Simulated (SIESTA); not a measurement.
The system is Cd2SeS.

```xyz
4
Lattice="4.2977 0.0000 0.0000 -2.1488 3.7219 0.0000 0.0000 0.0000 7.0079" Properties=species:S:1:pos:R:3 pbc="T T T"
Cd    0.0000    2.4813    0.0676
Cd    0.0000    0.0000    3.4354
Se    0.0000    2.4813    4.3851
S     0.0000    0.0000    0.8576
```

The cell comes from a database or a generator and needn't be the stable form of this composition.

| Item | Value |
| --- | --- |
| Program | SIESTA 5.4.2 |
| Task | single point |
| Functional | PBEsol |
| Potentials or basis | PseudoDojo 0.4 standard (PBEsol files) |
| Basis | DZP (energy shift 0.003 Ry; two zetas on semicore shells) |
| Grid cutoff | 800 Ry |
| Energy shift | 0.003 Ry |
| k mesh | 7 × 7 × 4 |
| Occupations | fermi-dirac, width 0.05 eV |
| Spin | no spin polarisation |

On this cell: pressure -2.8 GPa; largest force 0.065 eV/Å; band gap on the k mesh 0.77 eV, direct.

The same run follows on a disturbed copy (atoms moved at random, drawn with an rms of 0.05 Å):

```
Cd Se S
1.0
     4.29765    0.00000    0.00000
    -2.14883    3.72188    0.00000
     0.00000    0.00000    7.00787
Cd Se S
2 1 1
Direct
  0.32589 0.66516 0.01239
  0.99756 0.00265 0.49591
  0.34341 0.66338 0.62425
  0.00780 0.99510 0.12121
```

Task: What does the disturbed cell give?

Result: The energy moves by +8.5 meV/atom; pressure -2.7 GPa; largest force 0.494 eV/Å; band gap on the k mesh 0.77 eV, direct.

Forces on the atoms (eV/Å):
```
Cd   0.318 -0.085 -0.049
Cd   0.356 -0.095 -0.330
Se  -0.350  0.087  0.205
S   -0.323  0.095  0.174
```

Stress tensor (GPa, compression positive):
```
-2.33  0.18 -0.62
 0.18 -2.22  0.17
-0.62  0.17 -3.49
```

Caveats: the basis of atomic orbitals isn't converged, which shifts pressures, moduli and gaps.

Of two timed runs behind this (PBEsol single point; inputs of 4 atoms), the shorter took 94 s of wall time and the longer 1.7 min, on one thread of Intel Xeon Platinum 8375C (Ice Lake). Launch command of the longer: `siesta Cd2SeS.fdf > Cd2SeS.out 2>&1`. The hosts were shared, so the times are rough.
